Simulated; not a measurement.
A plane-wave DFT run (scalar-relativistic PAW potentials unless the input names others): input and command.

```yaml
crystal:
  lattice:
    - [1.9796522897, -5.436157558, 0.0]
    - [1.9796522897, 5.436157558, 0.0]
    - [0.0, 0.0, 3.9582792797]
  atoms:
    - { symbol: Sn, position: [0.8811769563, 0.1188230437, 0.75] }
    - { symbol: Sn, position: [0.1188230437, 0.8811769563, 0.25] }
    - { symbol: S, position: [0.6437186569, 0.3562813431, 0.75] }
    - { symbol: S, position: [0.3562813431, 0.6437186569, 0.25] }
basis:
  ecutwfc: 420
kpoints:
  mp_grid: { grid: [10, 10, 10] }
hamiltonian:
  xc: b3-lyp
scf:
  occupations: { method: gaussian, width: 0.01 }
  max_iter: 75
output:
  forces: true
  eigenvalues: true
  stress: true
```

```bash
dft run input.yaml --threads 1 --pin off --max-ram 2560MiB --backend cpu --events-out ev --progress --plain --runs-dir out
```

Q: What is wrong with this input?

A: The program refuses it, because of an unknown functional (hamiltonian.xc: "pbe" → "b3-lyp"; the functional meant is spelt b3lyp). With the sound run's settings it is accepted.

Abridged log:
```
Error: YAML parse error: error: line 16 column 7: hamiltonian.xc: unknown variant `b3-lyp`, expected one of `lda`, `lda-pw`, `pw92`, `pbe`, `pbesol`, `rpbe`, `revpbe`, `blyp`, `pbe0`, `revpbe0`, `b3lyp`, `b3lyp5`, `hse06`, `wpbeh`, `hiss`, `lc_wpbe`, `cam_b3lyp`, `hf`, `r2scan`, `r2scanh`, `r2scan0`, `r2scan50`
  --> <input>:16:7
   |
14 |   mp_grid: { grid: [10, 10, 10] }
15 | hamiltonian:
16 |   xc: b3-lyp
   |       ^ hamiltonian.xc: unknown variant `b3-lyp`, expected one of `lda`, `lda-pw`, `pw92`, `pbe`, `pbesol`, `rpbe`, `revpbe`, `blyp`, `pbe0`, `revpbe0`, `b3lyp`, `b3lyp5`, `hse06`, `wpbeh`, `hiss`, `lc_wpbe`, `cam_b3lyp`, `hf`, `r2scan`, `r2scanh`, `r2scan0`, `r2scan50`
17 | scf:
18 |   occupations: { method: gaussian, width: 0.01 }
   |
```